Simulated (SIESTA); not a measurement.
The system is CsH.

```
Cs H
1.0
     3.81841    0.00000    0.00000
     0.00000    3.81841    0.00000
     0.00000    0.00000    3.81841
Cs H
1 1
Direct
  0.00000 0.00000 0.00000
  0.50000 0.50000 0.50000
```

The cell comes from a database or a generator and needn't be the stable form of this composition.

| Item | Value |
| --- | --- |
| Program | SIESTA 5.4.2 |
| Task | single point |
| Functional | PBE |
| Potentials or basis | PseudoDojo 0.4 standard (PBE files) |
| Basis | DZP (energy shift 0.003 Ry; two zetas on semicore shells; d shell added on Cs) |
| Grid cutoff | 500 Ry |
| Energy shift | 0.003 Ry |
| k mesh | 7 × 7 × 7 |
| Occupations | fermi-dirac, width 0.05 eV |
| Spin | no spin polarisation |

On this cell: pressure 0.5 GPa; largest force zero by symmetry; band gap on the k mesh 3.04 eV, indirect (least direct gap 3.16 eV).

The same run follows on a disturbed copy (atoms moved at random, drawn with an rms of 0.05 Å):

```xyz
2
Lattice="3.8184 0.0000 0.0000 0.0000 3.8184 0.0000 0.0000 0.0000 3.8184" Properties=species:S:1:pos:R:3 pbc="T T T"
Cs   -0.0630   -0.0007   -0.0182
H     1.9216    1.8842    1.9297
```

Problem. What does the disturbed cell give?

Solution. The energy moves by +1.0 meV/atom; pressure 0.5 GPa; largest force 0.045 eV/Å; band gap on the k mesh 3.04 eV, indirect (least direct gap 3.16 eV).

Forces on the atoms (eV/Å):
```
Cs   0.039 -0.013  0.020
H   -0.039  0.012 -0.020
```

Caveats: spin-orbit coupling is left out, which moves the levels of the heavy elements; an odd mesh through Γ misses points on the zone boundary, where band edges often lie; the basis of atomic orbitals isn't converged, which shifts pressures, moduli and gaps.

Of two timed runs behind this (PBE single point; inputs of 2 atoms), the shorter needed 21 s of wall time and the longer 23 s, on one thread of Intel Xeon at 2.7 GHz. Launch command of the longer: `siesta CsH.fdf > CsH.out 2>&1`. The hosts were shared with other jobs.
